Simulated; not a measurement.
## From three elastic constants to directional properties of Al

All numbers below come from DFT PBEsol, scalar-relativistic, plane waves, PAW. Plane waves to 420 eV; Γ-centred k mesh 20×20×20; Fermi-Dirac smearing of 0.15 eV. No spin polarisation.

The cell, relaxed at this level:
```
CELL_PARAMETERS angstrom
0.00000 2.00823 2.00823
2.00823 0.00000 2.00823
2.00823 2.00823 0.00000
ATOMIC_POSITIONS crystal
Al 0.00000 0.00000 0.00000
```

In a metal, frequencies and elastic constants depend on the k mesh and the smearing, soft modes and shear constants most.

With ions relaxed, on the cubic axes: C11 = 110.7, C12 = 67.1, C44 = 37.5 GPa. The density is 2.766 g/cm³. Zone-centre modes weren't checked beside this run.

Q: Is the crystal stable against strain, and how anisotropic is it?

A: Born's conditions hold: C11 + 2C12 = 245.0, C11 − C12 = 43.6 and C44 = 37.5 GPa are all positive. B = (C11 + 2C12)/3 = 81.7 GPa. The two shear moduli are C44 and C′ = (C11 − C12)/2 = 21.8 GPa, so Zener's ratio is A = C44/C′ = 1.72: the tetragonal shear C′ is the soft one, as in many fcc and bcc metals and zincblende crystals. The Cauchy pressure C12 − C44 is 29.6 GPa; it would vanish for pair forces between atoms on inversion centres at zero pressure, and a positive value is usual with metallic or many-body binding.

Q: Give the sound speeds along the three symmetry directions.

A: The Christoffel equation gives ρv² for each branch:
```
direction branch                    ρv²    GPa v (m/s)
    [100]              L                    C11  110.7     6327
    [100]         T (×2) C44   37.5     3684
    [110]              L   (C11 + C12 + 2C44)/2  126.5     6762
    [110]   T, u ∥ [001]                    C44   37.5     3684
    [110]  T, u ∥ [1-10]          (C11 − C12)/2   21.8     2808
    [111]              L  (C11 + 2C12 + 4C44)/3  131.7     6901
    [111]         T (×2) (C11 − C12 + C44)/3   27.0     3127
```

Q: How does Young's modulus depend on direction?

A: Inverting gives S11 = 16.648, S12 = -6.283, S44 = 26.645 TPa⁻¹. Along a unit vector (l, m, n), 1/E = S11 − 2(S11 − S12 − S44/2)(l²m² + m²n² + n²l²), where the last bracket is 0, 1/4 and 1/3 for [100], [110] and [111]: E = 60, 84 and 98 GPa. With A > 1 the body diagonal is stiffest. For a film on (001), the biaxial modulus is C11 + C12 − 2C12²/C11 = 96 GPa and the normal strain is −2C12/C11 = -1.21 times the in-plane one.

Cost: 1 run of about 0.55 core-minutes, on Arm Neoverse V2 (shared hosts).

Aluminium resists compression much more strongly than shear, as expected of a nearly free-electron metal. The electron gas responds strongly to a change of volume, whereas a volume-conserving shear is opposed only by the ions' electrostatic energy and the band-structure energy of the screened lattice. In fcc the electrostatic part strongly favours C44 over C′, and in Al the band-structure part largely offsets this imbalance.

Real aluminium is therefore close to elastically isotropic, and the calculated Zener ratio of 1.72 is clearly too high. C44 comes out too stiff and C′ too soft, which suggests an imperfectly converged Fermi-surface contribution to the shear response. The ordering is sound, with ⟨111⟩ stiffest and ⟨100⟩ most compliant under uniaxial load, but the spread in Young's modulus from 60 to 98 GPa and the splitting of the transverse speeds along [110] are probably exaggerated. The bulk modulus is more trustworthy than either shear modulus. Positive shear constants say nothing about yield strength, which in aluminium is governed by dislocation motion.
